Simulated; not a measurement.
# Compressing LiPb: a fit and a missing row

LiPb, Pm-3m, a = 3.575 Å. The structure is a COD entry; whether it is the stable form wasn't checked. The program: PBE, PAW, 420 eV, Γ-centred 12×12×12 mesh on 2 atoms, Gaussian smearing 0.10 eV; no spin polarisation. Shape and atoms are relaxed at each volume; pressure is positive in compression.

| V (Å³/atom) | P (GPa) |
| --- | --- |
| 20.105 | ? |
| 20.790 | 3.74 |
| 21.476 | 2.28 |
| 22.161 | 1.05 |
| 22.847 | 0.00 |
| 23.532 | -0.89 |
| 24.217 | -1.66 |
| 25.131 | -2.51 |

Take V0 = 22.847 Å³/atom, fit the third-order Birch–Murnaghan form to the other rows, and predict the missing pressure.

With the Eulerian strain f = ½[(V0/V)^(2/3) − 1] and y = P/[3f(1 + 2f)^(5/2)], the form is the line y = B0 + 1.5 B0 (B0′ − 4) f. Rows (f, y): 0.03246, 32.8; 0.02106, 32.6; 0.01027, 32.4; -0.00975, 32.0; -0.01904, 32.0; -0.03077, 31.9. Means f = 0.0007050, y = 32.283; Σ(Δf)² = 0.003004, ΣΔfΔy = 0.04459; the slope is their ratio. y = 32.27 + 14.84 f GPa, so B0 = 32.3 GPa and B0′ = 4 + 2 × (14.84)/(3 × 32.27) = 4.31. At V = 20.105, f = 0.04449, y = 32.93 and P = 5.44 GPa. The run gave 5.45 GPa, so the fit is 0.01 GPa too low, a small miss on the scale of the series.

Spin–orbit coupling is left out, which can shift energies with elements as heavy as these.

Wall time of the runs with 2 atoms in the input, where recorded: PBE cell relaxation, 8.7 s on one thread of AMD EPYC 9R45 (Zen 5); PBE fixed-volume relaxation (7 runs), 9.3 to 13 s each on one thread (processor not recorded). Each time covers all that its run computed. Some hosts were shared, so the times are rough. The program was a development build.
